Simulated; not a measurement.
## ScPt: computed properties

All numbers below come from DFT PBE, scalar-relativistic, plane waves, PAW.

Settings: cutoff 420 eV, Γ-centred mesh 14×14×14 on the computed 2-atom cell, Gaussian smearing of 0.10 eV; no spin polarisation.

The structure is relaxed at this level of theory with its symmetry kept. Whether it is the stable form of this composition wasn't checked.

The structure is cubic, space group Pm-3m (No. 221). The conventional cell has a = 3.303 Å, b = 3.303 Å, c = 3.303 Å, α = 90.00°, β = 90.00°, γ = 90.00°. Sc (site symmetry m-3m) has 8 Pt at 2.86 Å as nearest neighbours. Pt (site symmetry m-3m) has 8 Sc at 2.86 Å as nearest neighbours.

```json
{"Volume per atom": "18.02 Å³", "Formation energy from the elements' standard states (uncorrected)": "-1.216 eV/atom", "Kohn–Sham band gap": "none (metal)", "Density of states at the Fermi level": "1.26 states/eV per cell", "Löwdin character within 0.5 eV of the Fermi level": "Sc 3d 54 %, Pt 5d 20 %, Sc 4s 9 %, unprojected 13 %", "Bulk modulus": "138 GPa", "Its pressure derivative": "4.4", "Bader charges (e)": "Sc (1 in the cell) 1.59, Pt (1 in the cell) -1.59"}
```

Spin-orbit coupling is left out, which matters for the bands of heavy elements.

Cost: 11 of the runs behind this took 3.5 to 32 s of wall time each (median 5.3 s), on one thread of Intel Xeon Platinum 8375C (Ice Lake), where recorded. Among them: PBE single point (8 runs), 3.5 to 26 s each; PBE cell relaxation, 32 s. The times give a sense of scale, and aren't a controlled comparison. Some hosts were shared, so the times are rough. The program was a development build.
